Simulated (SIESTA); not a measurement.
**NbRh under changes of volume**

One of the cells (15.383 Å³/atom); the others are scaled copies at fixed shape and fractional positions:

```
Rh Nb
1.0
     2.84200    0.00000    0.00000
     0.00000    2.84200    0.00000
     0.00000    0.00000    3.80900
Rh Nb
1 1
Direct
  0.50000 0.50000 0.50000
  0.00000 0.00000 0.00000
```

```yaml
Program: SIESTA 5.4.2
Functional: PBEsol
Potentials_or_basis: PseudoDojo 0.4 standard (PBEsol files)
Basis: DZP (energy shift 0.003 Ry; two zetas on semicore shells)
Grid_cutoff: 800 Ry
Energy_shift: 0.003 Ry
k_mesh: 9 × 9 × 7
Occupations: fermi-dirac, width 0.05 eV
Spin: no spin polarisation
```

```tsv
volume (Å³/atom)	energy over the lowest point (meV/atom)	pressure (GPa)
14.460	60.39	20.0
14.767	?	?
15.075	8.86	7.4
15.383	0.00	2.0
15.690	1.23	-3.0
15.998	11.34	-7.3
16.306	29.22	-11.1
```

Question: What does the run at 14.767 Å³/atom give?

Answer: Energy over the lowest point 28.55 meV/atom; pressure 13.4 GPa.

Worked out: A Birch-Murnaghan fit of order 3 (a polynomial in V^(-2/3)) to the other rows has its minimum at 15.50 Å³/atom with B0 = V·E''(V) = 248 GPa and B' = 4.4 at fixed shape and positions, which overstates the stiffness. It gives 28.52 meV/atom at 14.767 Å³/atom, against the run's 28.55, and -dE/dV = 13.3 GPa, against 13.4.

Energies are extrapolated to zero smearing.

Caveats: the basis of atomic orbitals isn't converged, which shifts pressures, moduli and gaps.

Time and hardware: 7 timed runs behind this (PBEsol single point; inputs of 2 atoms) needed 96 s to 1.9 min of wall time each (median 1.7 min), on one thread of Arm Neoverse V1. Launch command of the longest: `siesta NbRh.fdf > NbRh.out 2>&1`. The hosts were shared, so the times are rough.
